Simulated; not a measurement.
Se on an O site in SnO2, calculated

All numbers are calculated (PBE, no spin polarisation, no spin-orbit coupling; PAW set soft_2, 420 eV, k-mesh 3×3×3), not measured.

The relaxed host crystal (Kohn–Sham gap 0.68 eV):

```xyz
6
Lattice="4.8272 0.0000 0.0000 0.0000 4.8272 0.0000 0.0000 0.0000 3.2382" Properties=species:S:1:pos:R:3 pbc="T T T"
Sn    2.4136    2.4136    1.6191
Sn    0.0000    0.0000    0.0000
O     0.9337    3.8935    1.6191
O     3.8935    0.9337    1.6191
O     1.4799    1.4799    0.0000
O     3.3473    3.3473    0.0000
```

Supercell of 24 atoms, rows of the matrix [[-1,1,0],[-1,-1,0],[1,0,2]] times the cell vectors; Se on an O site at (0.193, 0.807, 0.500) in fractions of the cell above. Atoms are relaxed at the host's cell.

Distances from the Se atom (Å), by shell of the perfect crystal:

| shell | perfect crystal | relaxed, charge 0 |
| --- | --- | --- |
| 3 Sn | 2.09 | 2.39 (2.32 to 2.42) |
| 1 O | 2.64 | 2.60 |
| 8 O | 2.96 | 3.07 (3.05 to 3.08) |

```tsv
charge	gap of the cell on the mesh (eV)	carriers
0	0.00	in a band of the host or near its edge
```

On this mesh the host's own supercell has a gap of 0.68 eV.

At charge 0 a carrier lies in a band of the host or at its edge (levels aligned by the semicore states), so it isn't shown to be bound to the defect (semilocal functionals spread carriers too far and can miss a bound one), and no level is taken from that state.

No formation energy is given, since the neutral cell holds a carrier in a band.

Relaxed cell at charge 0:

```
SnO2 Se_O charge 0
1.0
    -4.8272    4.8272    0.0000
    -4.8272   -4.8272    0.0000
     4.8272    0.0000    6.4763
Sn Se O
8 1 15
Direct
  0.5785 0.1250 0.2500
  0.8867 0.3750 0.7500
  0.1257 0.6250 0.2500
  0.3867 0.8750 0.7500
  0.0119 0.9845 0.9690
  0.2929 0.2655 0.5310
  0.4982 0.5033 0.0066
  0.7417 0.7467 0.4934
  0.9185 0.1250 0.2500
  0.1896 0.3763 0.7525
  0.4305 0.6250 0.2500
  0.6871 0.8737 0.7475
  0.3000 0.1250 0.2500
  0.5929 0.3882 0.7764
  0.8201 0.6250 0.2500
  0.0666 0.8618 0.7236
  0.4707 0.1916 0.9936
  0.7270 0.4480 0.5064
  0.0171 0.6900 0.9957
  0.2714 0.9443 0.5043
  0.4707 0.8020 0.9936
  0.7270 0.0584 0.5064
  0.0171 0.3057 0.9957
  0.2714 0.5600 0.5043
```

Caveats: semilocal functionals make gaps too small, which shifts levels too; small supercell, so energies and levels can be off by tenths of an eV; the atoms kept the symmetry of the start, so a distorted state could lie lower.

Timing: 4 of the runs behind this (inputs of 6 to 24 atoms) took 1.7 to 54 s of wall time each, on 8 threads of Arm Neoverse V2. Among them: PBE single point (24 atoms), 2.4 s; PBE cell relaxation (6 atoms), 6.1 s; PBE relaxation (24 atoms), 54 s. Launch command: `dft run input.yaml --threads 8 --pin off --max-ram 16384MiB --backend cpu --events-out ev --progress --plain --runs-dir out`. Each time covers all that its run computed. The machines were shared, and the program was a development build.
